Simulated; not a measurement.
Cd₂SnO₄: do the settings matter for the field gradients?

Cell: a Materials Project structure (computed, not necessarily an observed phase), atoms as given.

Space group Fd-3m:1 (No. 227); a = 9.3318 Å.

| site | Wyckoff | site symmetry | x | y | z |
| --- | --- | --- | --- | --- | --- |
| Cd | 16d | .-3m | 0.1250 | 0.3750 | 0.8750 |
| Sn | 8a | -43m | 0.5000 | 0.5000 | 0.0000 |
| O | 32e | .3m | 0.3758 | 0.6242 | 0.1242 |

One atom of each set is listed; the run and its k-mesh use a cell of 14 atoms with edges of 6.60, 6.60, 6.60 Å.

Reference run. The numbers come from a DFT calculation (PBE, plane waves and PAW, scalar-relativistic, 420 eV cutoff, Γ-centred 5×5×5 k-points, Fermi–Dirac smearing 0.02 eV).

Problem. The input is changed as follows: `scf.occupations.width`: 0.02 → 0.15. What happens to V_zz (10²¹ V/m²) and η?

Solution. 

```
site  V_zz reference  η reference  V_zz changed  η changed
  Cd            4.97         0.00          4.95       0.00
   O           10.29         0.00         10.23       0.00
```

The largest change of V_zz is on O, from 10.29 to 10.23. Sites without a gradient aren't listed. SCF iterations: 6 and 6.

On the reference run: Without spin–orbit coupling (the program notes it for Cd and Sn) the gradients can shift by some per cent, and by up to a factor of two, as the program warns. With a gap of 0.12 eV under a smearing of 0.02 eV the band edges are partly filled, so small gradients can hang on the smearing and the k-mesh.

Timing: of two timed runs behind this (inputs of 14 atoms), the shorter took 17 s of wall time and the longer 18 s, on one thread of Intel Xeon Platinum 8259CL (Skylake/Cascade Lake). Launch command: `dft run input.yaml --threads 1 --pin off --max-ram 2560MiB --backend cpu --events-out ev --progress --plain --runs-dir out`. The hosts were shared, so the times are rough. The program was a development build.
